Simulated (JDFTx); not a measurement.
InBi:

```
CELL_PARAMETERS angstrom
4.95890 0.00000 0.00000
0.00000 4.95890 0.00000
0.00000 0.00000 4.83960
ATOMIC_POSITIONS crystal
Bi 0.50000 0.00000 0.60820
Bi 0.00000 0.50000 0.39180
In 0.50000 0.50000 0.00000
In 0.00000 0.00000 0.00000
```

* Program: JDFTx 1.7.0 (patched build)
* Task: relaxation of cell and atoms
* Functional: LDA
* Potentials or basis: PseudoDojo-SR-LDA-0.4.1-standard
* Cutoff: 952 eV
* Density cutoff: 7619 eV
* k mesh: 3 × 3 × 3
* Occupations: fermi-dirac, width 0.05 eV
* Spin: no spin polarisation

At the start: pressure -2.3 GPa; volume 29.75 Å³/atom.

Task: How do energy, volume and symmetry change on relaxing?

Result: Over 13 steps the energy falls by 21.7 meV/atom and the volume is 28.14 Å³/atom (-5.4 %); space group P4/nmm (No. 129, to 0.05 Å).

Step by step:
| step | energy change (eV) | largest force (eV/Å) | pressure (GPa) | volume (Å³) |
| --- | --- | --- | --- | --- |
| 1 | 0.0000 | 0.2644 | -2.31 | 119.01 |
| 2 | -0.0174 | 0.2192 | -1.98 | 118.23 |
| 3 | -0.0628 | 0.0401 | -0.25 | 114.69 |
| 4 | -0.0689 | 0.0635 | -0.02 | 114.04 |
| 5 | -0.0765 | 0.0970 | 0.36 | 112.91 |
| 6 | -0.0824 | 0.1033 | 0.57 | 111.90 |
| 7 | -0.0832 | 0.0245 | 0.22 | 111.75 |
| 8 | -0.0856 | 0.0438 | -0.29 | 112.96 |
| 9 | -0.0865 | 0.0010 | -0.04 | 112.73 |
| 10 | -0.0866 | 0.0071 | 0.01 | 112.64 |
| 11 | -0.0866 | 0.0075 | 0.04 | 112.54 |
| 12 | -0.0867 | 0.0002 | 0.01 | 112.56 |
| 13 | -0.0867 | 0.0012 | 0.00 | 112.58 |

Final structure:
```xyz
4
Lattice="4.9828 0.0000 0.0000 0.0000 4.9828 0.0000 0.0000 0.0000 4.5343" Properties=species:S:1:pos:R:3 pbc="T T T"
Bi    2.4914    0.0000    2.7162
Bi    0.0000    2.4914    1.8182
In    2.4914    2.4914    0.0000
In    0.0000    0.0000    0.0000
```

Caveat: the k mesh is coarse (spacing up to 0.43 Å⁻¹), so the values aren't converged.

Cost: the LDA cell relaxation behind this (4 atoms in its input) took 5.8 min (wall time) on one thread of Intel Xeon 6975P-C (Granite Rapids). Launch command: `jdftx -c 1 -i InBi.in -o InBi.out`. The host was shared with other jobs.
